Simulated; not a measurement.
**What DFT gives for SrMg2Sb2**

```
Mg Sb Sr
1.0
     4.73909    0.00000    0.00000
    -2.36954    4.10417    0.00000
     0.00000    0.00000    7.89512
Mg Sb Sr
2 2 1
Direct
  0.33330 0.66670 0.62860
  0.66670 0.33330 0.37140
  0.33330 0.66670 0.25710
  0.66670 0.33330 0.74290
  0.00000 0.00000 0.00000
```

Method: PBE, no spin polarisation; PAW, plane waves to 420 eV, 6×6×4 Γ-centred mesh, fermi-dirac occupations (width 0.1 eV), atoms fixed.

Question: Describe some of the short contacts.

Answer: Mg–Sb at 2.88 Å: least valence density 0.17 e/Å³ and ELF 0.11 there, a closed-shell (ionic or weak) contact. Sr–Sb at 3.41 Å: least valence density 0.11 e/Å³ and ELF 0.13 there, a closed-shell (ionic or weak) contact. Sr–Mg at 4.01 Å: least valence density 0.05 e/Å³ and ELF 0.06 there, a closed-shell (ionic or weak) contact. Both are smooth PAW fields, read partly inside the augmentation spheres.

Question: Are the atoms at rest?

Answer: Nearly at rest: the largest force is 0.038 eV/Å.

Question: What does the stress say?

Answer: The pressure is 0.1 GPa (compression positive), so with the atoms held at these fractions the cell is close to zero pressure.

Question: What is the formation energy?

Answer: -0.77 eV an atom against the elements' usual phases (free molecules for gases, crystals otherwise, with no correction for O₂ or N₂), so it is bound against them; other compounds may still compete. Relaxing would lower it.

Question: Give the Bader charges.

Answer: Bader charges in e: Sr +1.38, Mg +1.47, Sb -2.16. In the mean Mg gives up most and Sb takes most.

Question: Is there a gap, and of what kind?

Answer: The gap is 1.01 eV, indirect (the least direct gap found is 1.55 eV). A semilocal functional usually gives too small a gap.

Origin: a database entry at a rescaled volume. Caveats: no spin-orbit coupling, which can shift this gap by tenths of an eV.

The run behind this (5 atoms in its input) took 53 s of wall time on one thread (processor not recorded). The program was a development build.
